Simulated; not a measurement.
# NaCrO2 (R-3m): settings compared

One crystal, NaCrO2, is run at these levels: RPBE+D4, revPBE+D3(BJ), revPBE+D4; tasks: relaxation of cell and atoms.

All numbers are computed with an electronic-structure code; they aren't measurements. Logs are shortened: lines on timing, memory, paths and dates and some standing lists are left out, and cuts for length are marked.

### 1 Starting point

It takes space group R-3m (No. 166, trigonal). Conventional cell: a = 2.991 Å, b = 2.991 Å, c = 15.762 Å, α = 90.00°, β = 90.00°, γ = 120.00°. Cr (site symmetry -3m) is surrounded by 6 O at 2.02 Å. Around Na (site symmetry -3m) lie 6 O at 2.34 Å. O (site symmetry 3m) has 3 Cr at 2.02 Å as nearest neighbours.

The cell is a database's computed one.

### 2 Relaxation of cell and atoms, RPBE+D4, collinear spin, ferromagnetic start

input.yaml reads:

```yaml
crystal:
  lattice:
    - [1.4954021916, 0.8633708579, 5.2541103959]
    - [-1.4954021916, 0.8633708579, 5.2541103959]
    - [0.0, -1.7267417157, 5.2541103959]
  atoms:
    - { symbol: Cr, position: [0.0, 0.0, 0.0], spin: 3.0 }
    - { symbol: Na, position: [0.5, 0.5, 0.5] }
    - { symbol: O, position: [0.73280372, 0.73280372, 0.73280372] }
    - { symbol: O, position: [0.26719628, 0.26719628, 0.26719628] }
hamiltonian:
  xc: rpbe
  pseudopotentials: { kind: paw }
  dispersion: d4
magnetization:
  spin_polarized: true
kpoints:
  mp_grid: { grid: [10, 10, 10] }
scf:
  occupations: { method: fermi_dirac, width: 0.05 }
output:
  forces: true
  stress: true
relax:
  f_tol: 0.01
  max_steps: 40
  cell: { stress_tol: 0.05 }
```

Potentials or basis: built-in PAW.

Launch:

```sh
$ dft run input.yaml --threads 2 --pin off --max-ram 5632MiB --backend cpu --events-out ev --progress --plain --runs-dir out
```

Log:

```text
Warning: RAYON_NUM_THREADS=2 ignored (pool sized by the plan → 2); use --threads N
basis.fft_grid_basis auto: the FFT boxes are laid along the combinations [[1, 0, -1], [0, 1, -1], [0, 0, 1]] of the cell's own vectors, 2.991, 2.991 and 5.531 Å long. The dense box has 20×20×40 points. Along the cell's own vectors, as sized, it would have 40×40×40, 4.00 times as many. Of the 12 symmetry operations that the crystal satisfies within crystal.symmetry.tolerance (time reversal apart; of a slab, those that keep its plane) the dense box along the cell's own vectors carries 12, and the one as laid loses 8 of those. basis.fft_grid_basis: typed keeps the cell's own vectors: state it where this run's energies or levels are differenced outside the engine with another run's, or held beside a run that keeps those vectors.
Engine: dft, x86_64-unknown-linux-gnu
Pseudopotentials: kind: paw
Pseudopotential: Cr, paw, valence charge 14, recommended cutoff 420 eV (normal), Cr.paw
Pseudopotential: Na, paw, valence charge 9, recommended cutoff 420 eV (normal), Na.paw
Pseudopotential: O, paw, valence charge 6, recommended cutoff 420 eV (normal), O.paw
Functional definition: RPBE
  parameter kappa = 0.804
  parameter beta = 0.06672455060314922
  exchange = rpbe_x(kappa = kappa, mu = beta*pi^2/3)
  correlation = pbe_c(beta = beta)
Crystal: 4 atoms, lattice volume = 40.701 Å³
Basis set: ecut = 420 eV, 791 PW (Γ), FFT grids on a1−a3, a2−a3, a3, exchange–correlation on 40×40×80 points (8 copies of the dense FFT grid, shifted against one another)
Bands: 23, of which v1, the nominal top of the filled ones, is band 18 counted from 1 (17 counted from 0)
Symmetry: 12 space group operations
Space group: R-3m (ITA 166), of the structure as read, at distance tolerance 3.4e-5 Å
Magnetic group: BNS 166.97 (UNI 1327), of the structure as read, at distance tolerance 3.4e-5 Å
k-points: 116 of 1000
Non-local potential: Cr, projectors of the file, l = 0: 3, l = 1: 2, l = 2: 3, l = 3: 1
Non-local potential: Na, projectors of the file, l = 0: 3, l = 1: 2, l = 2: 1
Non-local potential: O, projectors of the file, l = 0: 2, l = 1: 2, l = 2: 1
PAW form: soft (Blöchl's): semilocal exchange-correlation on the pseudo side does not see the compensation charge
PAW frozen core: Cr, regenerated for the run's functional, and the local potential with it (the file was generated under x = pbe(κ = 0.804, μ = 0.2195149727645171), c = pbe(β = 0.06672455060314922))
PAW frozen core: Na, regenerated for the run's functional, and the local potential with it (the file was generated under x = pbe(κ = 0.804, μ = 0.2195149727645171), c = pbe(β = 0.06672455060314922))
PAW frozen core: O, regenerated for the run's functional, and the local potential with it (the file was generated under x = pbe(κ = 0.804, μ = 0.2195149727645171), c = pbe(β = 0.06672455060314922))
PAW one-centre angular grid: Cr, 590 points (default); XC on 64 Gauss nodes
PAW one-centre angular grid: Na, 110 points (default); XC on 64 Gauss nodes
PAW one-centre angular grid: O, 110 points (default); XC on 64 Gauss nodes
Initial density: superposition of atomic densities (chi_scale 0.1, normalization cell, long waves kept (reshape's long-wave potential 0.10 eV rms))
Starting moments: Σ|m| = 3 μB on 1 of 4 sites
Initial wavefunctions: pseudopotential atomic-orbital guess
Functional: x = rpbe, c = pbe(β = 0.06672455060314922)
SCF iter   1: F=—  HF=-6014.193857 eV  |F-HF|=—  |Δ(HF+E_count)|=         —  Δρ=5.27e-2 (↑5.27e-2 ↓4.47e-2)  dr2=1.86e0  dr2_m=3.44e-1  M=3.000 μB ∫|m|=3.037 μB  β_m=0.30  ethr=3.10e-3  ⟨swp⟩=5.0  Hψ=19776  notcnv=0
Mixer restart at iter 1: flushing history
preconditioner: auto → none  [insulator: Δε(μ)=0.677 eV  Ē_g=16.192 eV  σ=0.050 eV  W_gap=0.99  n_scr=16 (ndim 8)  ℏωp=29.1 eV  f_vac=0.000  D(μ)=0.00/eV (n_scr^D=0)  ε∞_Penn≈4.2]
SCF iter   2: F=—  HF=-6013.732382 eV  |F-HF|=—  |Δ(HF+E_count)|=   4.61e-1  Δρ=3.90e-2 (↑3.90e-2 ↓2.58e-2)  dr2=3.97e-1  dr2_m=2.20e-1  M=3.000 μB ∫|m|=3.052 μB  β_m=0.45  ethr=3.10e-3  ⟨swp⟩=2.0  Hψ=11156  notcnv=0  defer=167
SCF iter   3: F=—  HF=-6013.718056 eV  |F-HF|=—  |Δ(HF+E_count)|=   1.43e-2  Δρ=1.44e-2 (↑1.36e-2 ↓1.44e-2)  dr2=1.73e-1  dr2_m=3.04e-2  M=3.000 μB ∫|m|=3.050 μB  β_m=0.46  ethr=1.13e-3  ⟨swp⟩=2.0  Hψ=10834  notcnv=0  defer=167
SCF iter   4: F=—  HF=-6013.736550 eV  |F-HF|=—  |Δ(HF+E_count)|=         —  Δρ=8.34e-3 (↑8.34e-3 ↓5.34e-3)  dr2=2.73e-2  dr2_m=7.87e-3  M=3.000 μB ∫|m|=3.067 μB  β_m=0.46  ethr=4.93e-4  ⟨swp⟩=2.2  Hψ=8623  notcnv=0  defer=167
Mixer restart at iter 4: flushing history
SCF iter   5: F=—  HF=-6013.735518 eV  |F-HF|=—  |Δ(HF+E_count)|=   1.03e-3  Δρ=4.29e-3 (↑3.94e-3 ↓4.29e-3)  dr2=2.16e-2  dr2_m=1.42e-3  M=3.000 μB ∫|m|=3.059 μB  β_m=0.40  ethr=7.80e-5  ⟨swp⟩=2.3  Hψ=11137  notcnv=0  defer=183
SCF iter   6: F=—  HF=-6013.734329 eV  |F-HF|=—  |Δ(HF+E_count)|=   1.19e-3  Δρ=2.63e-3 (↑2.63e-3 ↓1.92e-3)  dr2=9.30e-4  dr2_m=1.41e-3  M=3.000 μB ∫|m|=3.062 μB  β_m=0.55  ethr=6.16e-5  ⟨swp⟩=2.1  Hψ=8426  notcnv=0  defer=189
SCF iter   7: F=—  HF=-6013.735559 eV  |F-HF|=—  |Δ(HF+E_count)|=   1.23e-3  Δρ=5.97e-4 (↑4.06e-4 ↓5.97e-4)  dr2=1.21e-4  dr2_m=4.16e-5  M=3.000 μB ∫|m|=3.058 μB  β_m=0.50  ethr=2.66e-6  ⟨swp⟩=2.0  Hψ=10518  notcnv=0  defer=189
SCF iter   8: F=—  HF=-6013.735597 eV  |F-HF|=—  |Δ(HF+E_count)|=   3.82e-5  Δρ=1.59e-4 (↑1.39e-4 ↓1.59e-4)  dr2=1.49e-6  dr2_m=7.82e-6  M=3.000 μB ∫|m|=3.058 μB  β_m=0.64  ethr=3.45e-7  ⟨swp⟩=2.7  Hψ=8788  notcnv=0  defer=189
[... 71 lines left out ...]
SCF iter   6: F=-6013.747849 eV  HF=-6013.747849 eV  |F-HF|=4.05e-9  |Δ(HF+E_count)|=   1.50e-7  Δρ=3.16e-6 (↑3.16e-6 ↓2.09e-6)  dr2=5.21e-9  dr2_m=9.06e-10  M=3.000 μB ∫|m|=3.067 μB  ethr=1.29e-10  ⟨swp⟩=1.6  Hψ=16391  notcnv=0
SCF 6 converged in 6 iterations: F = -6013.747849 eV  dr2 = 5.21e-9
relax step   6: F+E_penalty+E_count = -6013.74784867 eV  Δ(F+E_penalty+E_count) = +1.872e-4 eV  max|allowed force component| = 2.250e-4 eV/Å  Δτ_max = 0.0008 Å  P = +0.004 GPa  Ω = 41.846 Å³  energy of the carried Pulay correction = -2.321e-4 eV  (6 SCF iters, dr2 threshold 1.34e-7 eV, accepted)
iter 1 solved again at ethr=2.98e-8 eV; its pass at ethr=3.10e-3 eV (dr2=1.04e-5 eV) is discarded
SCF iter   1: F=—  HF=-6013.748086 eV  |F-HF|=—  |Δ(HF+E_count)|=         —  Δρ=3.25e-5 (↑2.35e-5 ↓3.25e-5)  dr2=5.07e-8  dr2_m=1.01e-8  M=3.000 μB ∫|m|=3.067 μB  β_m=0.65  ethr=2.98e-8  ⟨swp⟩=3.0  Hψ=34516  notcnv=0
preconditioner: auto → none  [insulator: Δε(μ)=1.553 eV  Ē_g=15.400 eV  σ=0.050 eV  W_gap=1.00  n_scr=16 (ndim 8)  ℏωp=28.7 eV  f_vac=0.058  D(μ)=0.00/eV (n_scr^D=0)  ε∞_Penn≈4.5]
SCF iter   2: F=—  HF=-6013.748109 eV  |F-HF|=—  |Δ(HF+E_count)|=   2.36e-5  Δρ=1.14e-5 (↑8.50e-6 ↓1.14e-5)  dr2=1.36e-8  dr2_m=1.32e-9  M=3.000 μB ∫|m|=3.067 μB  β_m=0.49  ethr=1.45e-10  ⟨swp⟩=2.0  Hψ=9042  notcnv=0
SCF iter   3: F=—  HF=-6013.748112 eV  |F-HF|=—  |Δ(HF+E_count)|=   2.34e-6  Δρ=6.48e-6 (↑4.68e-6 ↓6.48e-6)  dr2=1.45e-9  dr2_m=4.39e-10  M=3.000 μB ∫|m|=3.067 μB  β_m=0.54  ethr=3.87e-11  ⟨swp⟩=2.0  Hψ=8917  notcnv=0
SCF iter   4: F=—  HF=-6013.748112 eV  |F-HF|=—  |Δ(HF+E_count)|=   5.89e-7  Δρ=9.36e-7 (↑6.84e-7 ↓9.36e-7)  dr2=2.45e-10  dr2_m=1.64e-11  M=3.000 μB ∫|m|=3.067 μB  β_m=0.63  ethr=4.13e-12  ⟨swp⟩=2.0  Hψ=9273  notcnv=0
SCF iter   5: F=—  HF=-6013.748112 eV  |F-HF|=—  |Δ(HF+E_count)|=   1.84e-8  Δρ=2.87e-7 (↑2.87e-7 ↓2.08e-7)  dr2=2.55e-11  dr2_m=8.41e-12  M=3.000 μB ∫|m|=3.067 μB  β_m=0.71  ethr=1.00e-12  ⟨swp⟩=2.0  Hψ=7720  notcnv=0
SCF iter   6: F=—  HF=-6013.748112 eV  |F-HF|=—  |Δ(HF+E_count)|=  2.34e-10  Δρ=8.82e-8 (↑6.06e-8 ↓8.82e-8)  dr2=7.18e-12  dr2_m=4.25e-13  M=3.000 μB ∫|m|=3.067 μB  β_m=0.71  ethr=1.00e-12  ⟨swp⟩=1.9  Hψ=6020  notcnv=0
SCF iter   7: F=-6013.748112 eV  HF=-6013.748112 eV  |F-HF|=2.73e-12  |Δ(HF+E_count)|=  2.64e-11  Δρ=6.07e-8 (↑4.18e-8 ↓6.07e-8)  dr2=5.46e-12  dr2_m=6.87e-14  M=3.000 μB ∫|m|=3.067 μB  ethr=1.00e-12  ⟨swp⟩=2.5  Hψ=15831  notcnv=0
SCF 7 converged in 7 iterations: F = -6013.748112 eV  dr2 = 5.46e-12
relax step   7: F+E_penalty+E_count = -6013.74811215 eV  Δ(F+E_penalty+E_count) = -2.635e-4 eV  max|allowed force component| = 2.506e-4 eV/Å  Δτ_max = 0.0000 Å  P = +0.008 GPa  Ω = 41.846 Å³  stress off target by 1.71e-2 GPa  SCF on the basis re-selected at this cell (its energy is not comparable with the rows above)  (7 SCF iters)
basis re-selected at this cell: Δ(F+E_penalty+E_count) = -2.635e-4 eV, ΔP = +0.005 GPa vs the last step (what re-selecting the basis moved, of the pressure what is left beyond the Pulay correction that the steps carried, after the strain that the cell walked since its last selection, with what the two solves' SCF thresholds leave and, on support functions, any second-order correction that the steps lacked; it is no measure of the basis error at this ecutwfc). This SCF's stress stands 1.71e-2 GPa from its target on what of the cell is left free (relax.cell.stress_tol is 5.00e-2 GPa) and its largest allowed force component is 2.51e-4 eV/Å (relax.f_tol is 1.00e-2 eV/Å): within both
SCF converged after 7 iterations
Magnetization: 3.0000 μB (19.0000 up, 16.0000 down)
Absolute magnetization: 3.0678 μB (∫|ρ↑−ρ↓|, with the PAW one-centre terms)
Spin contamination: 0.0204 ħ² per cell (⟨S²⟩ above its minimum at these occupations)
Per-site moments (μB) at R_I (Å): [(2.453883280281074, 0.836694929405679), (3.712627872839629e-5, 0.9801759082582137), (0.013202414351373681, 0.8366949294056794), (0.013202414351374233, 0.836694929405679)]
Free energy (F): -6013.748112 eV
Harris-Foulkes:  -6013.748112 eV  (|F-HF|=2.73e-12)
Internal energy: -6013.748112 eV  (E = F + TS)
E sigma→0 (E₀):  -6013.748112 eV
Entropy (-TS):   -0.000000 eV (-0.000 meV/atom)
Fermi energy:    11.229100 eV
--- Per-component energies (eV) ---
  E_band       = -406.980141
  E_kinetic    = 814.345641
  E_local      = -3373.486295  (includes V_loc(G=0)·N_el)
  E_nonlocal   = 289.596079
  E_hartree    = 1314.217253
  E_xc         = -328.014915
  E_vxc        = -417.546991  (∫ρ·V_xc dr)
  E_paw        = -1784.738463  (= ΣΔE_a)
  E_vpaw       = -348.328334  (= ΣTr[D̂ρ^β])
  E_aug_tail   = 0.005163  (compensation charges beyond the density's cutoff)
  E_ewald      = -2944.113898
  E_disp       = -1.441079  (pairwise vdW)
  E_core_change = -0.117598  (= ΣΔE_core)
  E_smearing   = -0.000000  (= −TS)
  E_closure    = 0.000000  (closes the sum)
  Σ components = -6013.748112   (vs F -6013.748112, Δ=0.00e0)
--- Forces (eV/Å), atoms counted from 1 ---
  atom   1  Cr    -0.00000000     0.00000000     0.00000000
  atom   2  Na     0.00000000    -0.00000000    -0.00000000
  atom   3  O      0.00000000    -0.00000000    -0.00025059
  atom   4  O     -0.00000000     0.00000000     0.00025059
  max |Σ_I F_I| component: 3.47e-18 eV/Å
--- Stress (GPa, compression-positive) ---
        0.004117       0.000000      -0.000000
        0.000000       0.004117       0.000000
       -0.000000       0.000000       0.017113
  P = ⅓ Tr σ = 0.0084 GPa (0.084 kbar)
--- Relaxed structure (5 steps of the walk, 5 accepted, 2 SCFs on fresh bases) ---
  F+E_penalty+E_count = -6013.74811215 eV   max|allowed force component| = 2.506e-4 eV/Å   (the final SCF, on the basis selected at the relaxed cell)
  cell:  # Å, volume = 41.8457 Å³
    - [1.5050141475511323, 0.8689203232397585, 5.333089402617467]
    - [-1.5050141475511323, 0.8689203232397585, 5.333089402617467]
    - [-2.1153976960044315e-34, -1.7378406464287652, 5.3330894026257365]
  atoms:
    - { symbol: Cr, position: [4.12706277856866e-20, 4.12706277856866e-20, 4.127062778740274e-20] }
    - { symbol: Na, position: [0.5, 0.5, 0.5] }
    - { symbol: O, position: [0.7320447483536107, 0.7320447483536107, 0.7320447483536108] }
    - { symbol: O, position: [0.2679552516463894, 0.2679552516463894, 0.2679552516463894] }
```

Wall time 32 s (2 threads of Intel Xeon Platinum 8488C (Sapphire Rapids), shared host); peak memory 0.51 GiB.

Results:

```
Free energy                            : -6013.7481 eV
Relaxed volume                         : 10.46 Å³/atom
Relaxed cell                           : a = 5.609 Å, b = 5.609 Å, c = 5.609 Å, α = 31.13°, β = 31.13°, γ = 31.13°
Space group after relaxing (to 0.05 Å) : R-3m (No. 166)
Energy gained by relaxing              : 3.1 meV/atom
Ionic steps                            : 7
Pressure after relaxing                : 0.0 GPa
Band gap on the k mesh                 : 1.55 eV
Net moment                             : 3.00 μB per cell
Absolute moment                        : 3.07 μB per cell
Site moments                           : Cr +2.45; Na +0.00; O +0.01 μB
```

Step by step:
| step | energy change (eV) | largest force (eV/Å) | volume (Å³) |
| --- | --- | --- | --- |
| 1 | 0.0000 | 0.0198 | 40.70 |
| 2 | -0.0071 | 0.0013 | 41.26 |
| 3 | -0.0079 | 0.0019 | 41.76 |
| 4 | -0.0079 | 0.0005 | 41.78 |
| 5 | -0.0124 | 0.0014 | 41.78 |
| 6 | -0.0122 | 0.0002 | 41.85 |
| 7 | -0.0124 | 0.0003 | 41.85 |

Final structure:
```yaml
crystal:
  lattice:
    - [1.50501, 0.86892, 5.33309]
    - [-1.50501, 0.86892, 5.33309]
    - [0.00000, -1.73784, 5.33309]
  atoms:
    - { symbol: Cr, position: [0.00000, 0.00000, 0.00000] }
    - { symbol: Na, position: [0.50000, 0.50000, 0.50000] }
    - { symbol: O, position: [0.73204, 0.73204, 0.73204] }
    - { symbol: O, position: [0.26796, 0.26796, 0.26796] }
```

Caveat: the plane-wave basis is chosen anew once the cell has moved, so the energies of steps on either side of that aren't comparable; the pressure holds a Pulay correction of +0.6 GPa for the finite cutoff; a cell with one magnetic atom can't hold antiferromagnetic order, which such compounds often take; the PAW data sets come from PBE, with cores solved anew for the run's functional, which leaves a small shift of forces and pressure.

(Part 1 of 2 ends here.)
